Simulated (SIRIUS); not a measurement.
## InRh under changes of volume

One of the cells (16.649 Å³/atom); the others are scaled copies at fixed shape and fractional positions:

```
CELL_PARAMETERS angstrom
3.21717 0.00000 0.00000
0.00000 3.21717 0.00000
0.00000 0.00000 3.21717
ATOMIC_POSITIONS crystal
In 0.50000 0.50000 0.50000
Rh 0.00000 0.00000 0.00000
```

- Program: SIRIUS 7.12.0
- Functional: PBEsol
- Potentials or basis: PseudoDojo 0.4.1 PBEsol standard (scalar relativistic)
- Cutoff: 1202 eV
- Density cutoff: 4809 eV
- k mesh: 8 × 8 × 8
- Occupations: fermi-dirac, width 0.05 eV
- Spin: no spin polarisation

| volume (Å³/atom) | energy over the lowest point (meV/atom) | pressure (GPa) |
| --- | --- | --- |
| 15.343 | 29.49 | 11.8 |
| 15.670 | 10.29 | 7.1 |
| 15.996 | 0.00 | 3.0 |
| 16.649 | 2.19 | -3.9 |
| 16.976 | ? | ? |
| 17.302 | 29.13 | -9.2 |

What does the run at 16.976 Å³/atom give?

Energy over the lowest point 12.95 meV/atom; pressure -6.7 GPa.

Worked out: A Birch-Murnaghan fit of order 3 (a polynomial in V^(-2/3)) to the other rows has its minimum at 16.27 Å³/atom with B0 = V·E''(V) = 174 GPa and B' = 5.1. It gives 12.95 meV/atom at 16.976 Å³/atom, against the run's 12.95, and -dE/dV = -6.7 GPa, against -6.7.

Energies are extrapolated to zero smearing.

Time and hardware: 6 timed runs behind this (PBEsol single point; inputs of 2 atoms) took 44 to 50 s of wall time each (median 48 s), on one thread of Intel Xeon Platinum 8488C (Sapphire Rapids). The hosts were shared with other jobs.
